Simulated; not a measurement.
CuCl2: the effect of functional

Crystal: CuCl2.

```
Cu Cl
1.0
    -2.20883    2.20883    6.71987
     2.20883   -2.20883    6.71987
     2.20883    2.20883   -6.71987
Cu Cl
1 2
Direct
  0.00000 0.00000 0.00000
  0.00000 0.50000 0.50000
  0.50000 0.00000 0.50000
```

Measurements of this composition are mostly on another form, of space group No. 12.

The cell isn't the ideal one: volume scaled by 0.94.

Alike in all runs:

```yaml
Program: an electronic-structure code
Task: single point
Potentials_or_basis: all-electron LAPW, scalar-relativistic
Cutoff: 299 eV (chosen from the basis error)
Basis_error_allowed: 0.002 eV/atom
k_mesh: 8 × 8 × 8
Occupations: fermi-dirac, width 0.05 eV
Spin: no spin polarisation
```

```csv
functional,pressure (GPa)
LDA,?
PBEsol,0.6
r2SCAN,1.3
```

Task: What does the run with functional LDA give?

Result: Pressure -0.5 GPa.

Caveats: an odd number of electrons without spin polarisation forces a metal; a magnetic or distorted state may lie lower; the run has no spin polarisation.

Wall times with 3 atoms in the input: PBEsol single point, 39 s; LDA single point, 41 s; r2SCAN single point, 42 s. They ran on 2 threads of AMD EPYC 7R43 (Zen 3). Each time covers all that its run computed. The hosts were shared, and the program was a development build.
